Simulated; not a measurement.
## ZnPd: what changed settings do

All trials start from this input:

```yaml
crystal:
  lattice:
    - [2.8910708883, 0.0, 0.0]
    - [0.0, 2.8910708883, 0.0]
    - [0.0, 0.0, 3.34912441]
  atoms:
    - { symbol: Zn, position: [0.5, 0.5, 0.5] }
    - { symbol: Pd, position: [0.0, 0.0, 0.0] }
basis:
  ecutwfc: 420
kpoints:
  mp_grid: { grid: [6, 6, 4] }
hamiltonian:
  xc: pbe
scf:
  occupations: { method: gaussian, width: 0.1 }
output:
  forces: true
  stress: true
  eigenvalues: true
```

Command:

```bash
dft run input.yaml --threads 1 --pin off --max-ram 1331MiB --backend cpu --events-out ev --progress --plain --runs-dir out
```

The run converges in 6 SCF iterations on 30 irreducible k-points: pressure 4.44 GPa, no gap.

Settings here are deliberately varied, not converged. Each trial's input is given as a difference from the reference's; energies are extrapolated to zero smearing where there is one, and pressure is positive in compression.

Trial 1:

```diff
 basis:
-  ecutwfc: 420
+  ecutwfc: "10 Ha"
 hamiltonian:
-  xc: pbe
+  xc: lda
+  dispersion: d4
 scf:
-  occupations: { method: gaussian, width: 0.1 }
+  occupations: { method: fermi_dirac, width: 0.027 }
```

The run converges in 7 SCF iterations on 30 irreducible k-points: pressure -9.04 GPa, no gap. It warns that the cutoff lies under the recommended one, 420 eV for these potentials; that the dispersion damping is borrowed from another functional.

Trial 2:

```diff
 crystal:
   lattice:
-    - [2.8910708883, 0.0, 0.0]
-    - [0.0, 2.8910708883, 0.0]
-    - [0.0, 0.0, 3.34912441]
+    - [3.0289447672, 0.0, 0.0]
+    - [0.0, 3.0289447672, 0.0]
+    - [0.0, 0.0, 3.5088426566]
 basis:
-  ecutwfc: 420
+  ecutwfc: 310
 kpoints:
-  mp_grid: { grid: [6, 6, 4] }
+  mp_grid: { grid: [2, 2, 2], shift: [0, 0, 0.5] }
 hamiltonian:
-  xc: pbe
+  xc: pbesol
+  dispersion: d3bj
 scf:
-  occupations: { method: gaussian, width: 0.1 }
+  occupations: { method: gaussian, width: 0.47 }
+  n_extra_bands: 0
+  max_iter: 100
 output:
+  dos: { method: smearing }
+magnetization:
+  spin_polarized: true
+  per_species: { Xx: 2.0 }
```

The program refuses the input:

```text
Error: YAML parse error: error: line 27 column 18: `Xx` is not an element symbol (H … Og, case-exact)
```

Next try, with these keys changed back:

```diff
-magnetization:
-  spin_polarized: true
-  per_species: { Xx: 2.0 }
```

The program refuses the input:

```text
Error: inconsistent input (scf.n_extra_bands, scf.occupations.method): n_bands = 15 leaves no empty band above the 15 bands per channel that the deck's 30 electrons occupy, and the occupations search for the Fermi level (a smearing at a finite width, or tetrahedra): a level found among occupied bands alone can fill a metal as an insulator …
```

Next try, with these keys changed back:

```diff
 scf:
-  n_extra_bands: 0
```

The run converges in 6 SCF iterations on 3 irreducible k-points: pressure -16.66 GPa, no gap. It warns that the cutoff lies under the recommended one, 420 eV for these potentials.

Trial 3:

```diff
 basis:
-  ecutwfc: 420
+  ecutwfc: 650
+accuracy: high
```

The run converges in 8 SCF iterations on 30 irreducible k-points: energy 2.63 meV per atom below the reference, pressure 4.40 GPa, no gap.

Trial 4:

```diff
 basis:
-  ecutwfc: 420
+  ecutwfc: "21 Ry"
 scf:
-  occupations: { method: gaussian, width: 0.1 }
+  occupations: { method: cold, width: 0.18 }
```

The run converges in 7 SCF iterations on 30 irreducible k-points: energy 323 meV per atom above the reference, pressure 7.38 GPa, no gap. It warns that the cutoff lies under the recommended one, 420 eV for these potentials.

Trial 5:

```diff
 basis:
-  ecutwfc: 420
+  ecutwfc: 230
 scf:
-  occupations: { method: gaussian, width: 0.1 }
+  occupations: { method: methfessel_paxton }
+magnetization:
+  spin_polarized: true
+  initial_magnetization: 4.0
+  spin_locking: { lock_magnetization: hard }
```

The run converges in 11 SCF iterations on 30 irreducible k-points: energy 8.54 eV per atom above the reference, pressure 56.83 GPa (unreliable at so low a cutoff), no gap, cell moment 4.00 μB. It warns that the cutoff lies under the recommended one, 420 eV for these potentials; that the state wasn't tested for a lower one; that the SCF threshold is loose for the stress.

Trial 6:

```diff
 kpoints:
-  mp_grid: { grid: [6, 6, 4] }
+  mp_grid: { grid: [1, 1, 1] }
 scf:
-  occupations: { method: gaussian, width: 0.1 }
+  occupations: { method: gaussian, width: 0.005 }
+  lower_state_search: "off"
+  convergence: { dr2_threshold: "1e-11 eV" }
+dielectric:
+  field_mesh: kpoints
```

The program refuses the input:

```text
Error: dielectric: with output.stress: true / relax.cell: / md.ensemble: npt_langevin / elastic: — a dielectric run assembles no stress — the request is not carried onto its reference SCF, so the run would end without the tensor the deck asked for; drop the stress request and compute the stress in a separate scf run of the same crystal
```

Next try, with these keys changed back:

```diff
-dielectric:
-  field_mesh: kpoints
```

The run converges in 9 SCF iterations on 1 irreducible k-point: energy 1.85 eV per atom below the reference, pressure 11.30 GPa, gap on the sampled k-points 2.61 eV (the reference is a metal, so it comes from the sampling or the changed settings).

Trial 7:

```diff
 basis:
-  ecutwfc: 420
+  ecutwfc: high
 scf:
+  max_iter: 80
+  convergence: { dr2_threshold: "1e-4 eV" }
```

The program refuses the input:

```text
Error: YAML parse error: error: line 10 column 12: expected `<number> [<unit>]`, got `high`
```

Next try, with these keys changed back:

```diff
 basis:
-  ecutwfc: high
+  ecutwfc: 420
```

The run converges in 6 SCF iterations on 30 irreducible k-points: the reference's energy to 0.01 meV per atom, pressure 4.44 GPa, no gap. It warns that the SCF threshold is loose for the forces; that the SCF threshold is loose for the stress.

Trial 8:

```diff
 basis:
-  ecutwfc: 420
+  ecutwfc: 240
 kpoints:
-  mp_grid: { grid: [6, 6, 4] }
+  mp_grid: { kspacing: 1.2 }
 hamiltonian:
-  xc: pbe
+  xc: r2scan
 scf:
+  mixing: { algorithm: anderson, ndim: 1 }
+  max_iter: 78
 output:
+  efg: {}
+accuracy: medium
```

The run converges in 36 SCF iterations on 6 irreducible k-points: pressure 6.30 GPa (unreliable at so low a cutoff), no gap. It warns that the cutoff lies under the recommended one, 500 eV for these potentials; that field gradients leave spin–orbit coupling out.

Trial 9:

```diff
 basis:
-  ecutwfc: 420
+  ecutwfc: 210
 hamiltonian:
-  xc: pbe
+  xc: blyp
 scf:
+  mixing: { preconditioner: none }
+  initial_density: { chi_scale: 0, normalization: atom }
+  max_iter: 100
```

The run converges in 8 SCF iterations on 30 irreducible k-points: pressure 4.89 GPa (unreliable at so low a cutoff), no gap. It warns that the cutoff lies under the recommended one, 420 eV for these potentials.

Trial 10:

```diff
 kpoints:
-  mp_grid: { grid: [6, 6, 4] }
+  mp_grid: { grid: [4, 4, 4] }
 scf:
-  occupations: { method: gaussian, width: 0.1 }
+  occupations: { method: methfessel_paxton, width: 0.0098 }
+  algorithm: damped
+  max_iter: 54
```

The program refuses the input:

```text
Error: YAML parse error: error: line 17 column 14: unknown variant `damped`, expected one of auto, density_mixing, direct_min
```

Next try, with these keys changed back:

```diff
 scf:
-  algorithm: damped
```

The run converges in 6 SCF iterations on 18 irreducible k-points: energy 54.1 meV per atom above the reference, pressure 4.77 GPa, no gap.

Trial 11 (one atom moved):

```diff
 crystal:
   atoms:
-    - { symbol: Pd, position: [0.0, 0.0, 0.0] }
+    - { symbol: Pd, position: [0.0691785182, 0.0, 0.0] }
 basis:
-  ecutwfc: 420
+  ecutwfc: 540
 kpoints:
-  mp_grid: { grid: [6, 6, 4] }
+  mp_grid: { kspacing: 1.5 }
 hamiltonian:
-  xc: pbe
+  xc: rpbe
 scf:
-  occupations: { method: gaussian, width: 0.1 }
+  occupations: { method: methfessel_paxton }
+  n_extra_bands: 2
```

The run converges in 8 SCF iterations on 8 irreducible k-points: pressure 19.87 GPa, largest force 0.816 eV/Å, no gap. Forces of RPBE on these PAW sets can be off by 10 %.

Trial 12:

```diff
 kpoints:
-  mp_grid: { grid: [6, 6, 4] }
+  mp_grid: { grid: [6, 6, 6] }
 scf:
-  occupations: { method: gaussian, width: 0.1 }
+  occupations: { method: gaussian, width: 0.4 }
+  max_iter: 80
+  convergence: { dr2_threshold: "1e-4 eV" }
```

The run converges in 6 SCF iterations on 40 irreducible k-points: energy 27.5 meV per atom above the reference, pressure 4.99 GPa, no gap. It warns that the SCF threshold is loose for the forces; that the SCF threshold is loose for the stress.